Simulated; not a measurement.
Crystal: CrSBr.

```
Br Cr S
1.0
     3.54046    0.00000    0.00000
     0.00000    4.75547    0.00000
     0.00000    0.00000    8.39404
Br Cr S
2 2 2
Cartesian
  1.7702 2.3777 2.8040
  0.0000 0.0000 5.5901
  0.0000 2.3777 1.0178
  1.7702 0.0000 7.3762
  0.0000 0.0000 0.5918
  1.7702 2.3777 7.8023
```

The cell is a database's computed one.

Program: an electronic-structure code. Alike in all runs: task band structure; potentials or basis all-electron LAPW, scalar-relativistic; spin collinear, ferromagnetic start; cell as given; k mesh 8 × 6 × 3; cutoff (eV) 258; smearing fermi-dirac 0.05 eV; basis error allowed 0.002 eV/atom.

**Question.** Order these runs on this cell by their band gap on the k mesh, lowest first.
A. level LDA
B. level r2SCAN
C. level PBEsol

**Answer.** A (0.16 eV), C (0.32 eV), B (1.07 eV).

Caveats: only a ferromagnetic start was run, and an antiferromagnetic order may lie lower in energy.

A k mesh can miss the band edges.

Wall-clock times with 6 atoms in the input: LDA band structure, 96 s; PBEsol band structure, 1.8 min; r2SCAN band structure, 1.8 min. They ran on 4 threads of Arm Neoverse V1. Each time covers all that its run computed. The hosts were shared, so the times are rough. The program was a development build.
